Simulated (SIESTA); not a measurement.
# ZnSnO3 under changes of volume

One of the cells (11.757 Å³/atom); the others are scaled copies at fixed shape and fractional positions:

```xyz
10
Lattice="2.6754 1.5447 4.7415 -2.6754 1.5447 4.7415 0.0000 -3.0893 4.7415" Properties=species:S:1:pos:R:3 pbc="T T T"
Sn    0.0000    0.0000    7.1385
Sn    0.0000    0.0000    0.0262
Zn    0.0000    0.0000   11.1530
Zn    0.0000    0.0000    4.0408
O     0.7643   -1.4300    5.7499
O     0.8562    1.3769    5.7499
O    -1.6205    0.0531    5.7499
O    -1.0549   -1.4916    8.1207
O    -0.7643    1.6594    8.1207
O     1.8192   -0.1678    8.1207
```

The cell comes from a database or a generator and needn't be the stable form of this composition.

```yaml
Program: SIESTA 5.4.2
Functional: LDA
Potentials_or_basis: PseudoDojo 0.4 standard (LDA files)
Basis: DZP (energy shift 0.003 Ry; two zetas on semicore shells)
Grid_cutoff: 800 Ry
Energy_shift: 0.003 Ry
k_mesh: 4 × 4 × 4
Occupations: fermi-dirac, width 0.05 eV
Spin: no spin polarisation
```

```tsv
volume (Å³/atom)	energy over the lowest point (meV/atom)	pressure (GPa)	gap on the mesh (eV)	largest force (eV/Å)
11.052	0.03	2.2	1.48	0.400
11.287	0.00	-2.1	1.32	0.356
11.522	?	?	?	?
11.757	16.95	-9.2	1.02	0.284
11.992	32.62	-12.1	0.88	0.255
12.227	52.34	-14.7	0.75	0.231
12.462	75.64	-17.0	0.63	0.210
```

Task: What does the run at 11.522 Å³/atom give?

Result: Energy over the lowest point 5.88 meV/atom; pressure -5.8 GPa; gap on the mesh 1.16 eV; largest force 0.318 eV/Å.

Worked out: A Birch-Murnaghan fit of order 3 (a polynomial in V^(-2/3)) to the other rows has its minimum at 11.17 Å³/atom with B0 = V·E''(V) = 203 GPa and B' = 4.9 at fixed shape and positions, which overstates the stiffness. It gives 5.87 meV/atom at 11.522 Å³/atom, against the run's 5.88, and -dE/dV = -5.9 GPa, against -5.8. A straight line through the other rows of the gap, of slope -7.12 eV per unit of ln V (its deformation potential), gives 1.17 eV, against the run's 1.16.

Energies are extrapolated to zero smearing.

Caveats: short orbitals over semicore shells can move pressures by several GPa; the valence orbitals were made in a potential fitted to the semicore shell under them, which widens gaps by tenths of an eV or more; spin-orbit coupling is left out, which moves the levels of the heavy elements; the basis of atomic orbitals isn't converged, which shifts pressures, moduli and gaps.

Timing: 6 of the runs behind this (LDA single point; inputs of 10 atoms) needed 9 to 12 min of wall time each (median 9.8 min), on one thread of Intel Xeon at 2.5 GHz (Skylake/Cascade Lake). Launch command of the longest: `siesta < ZnSnO3.fdf > ZnSnO3.out 2>&1`. The hosts were shared with other jobs, which can slow a run.
